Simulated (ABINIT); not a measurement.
**TaRu in ABINIT: the effect of functional**

Crystal: TaRu.

```
Ta Ru
1.0
     3.18700    0.00000    0.00000
     0.00000    3.18700    0.00000
     0.00000    0.00000    3.18700
Ta Ru
1 1
Direct
  0.50000 0.50000 0.50000
  0.00000 0.00000 0.00000
```

Alike in all runs:

| Quantity | Value |
| --- | --- |
| Program | ABINIT 10.8.3 (patched build) |
| Task | band structure |
| Potentials or basis | JTH PAW PBE v2.0 |
| Cutoff | 626 eV |
| k mesh | 8 × 8 × 8 |
| Occupations | fermi-dirac, width 0.05 eV |
| Spin | no spin polarisation |

| functional | pressure (GPa) |
| --- | --- |
| LDA | -15.5 |
| PBEsol | -10.7 |
| BLYP | ? |
| AM05 | -11.9 |
| r2SCAN | -6.9 |
| SCAN | -11.9 |

Task: What does the run with functional BLYP give?

Result: Pressure 6.3 GPa.

Caveats: the PAW data sets were made with another functional, which shifts forces and pressure a little.

Runs at the PBE level aren't shown here.

Cost: 6 timed runs behind this (inputs of 2 atoms) took 56 s to 3.6 min of wall time each (median 68 s), on one thread of Arm Neoverse V1. For example: LDA band structure, 56 s; SCAN band structure, 3.6 min. Each time covers all that its run computed. The hosts were shared, so the times are rough.
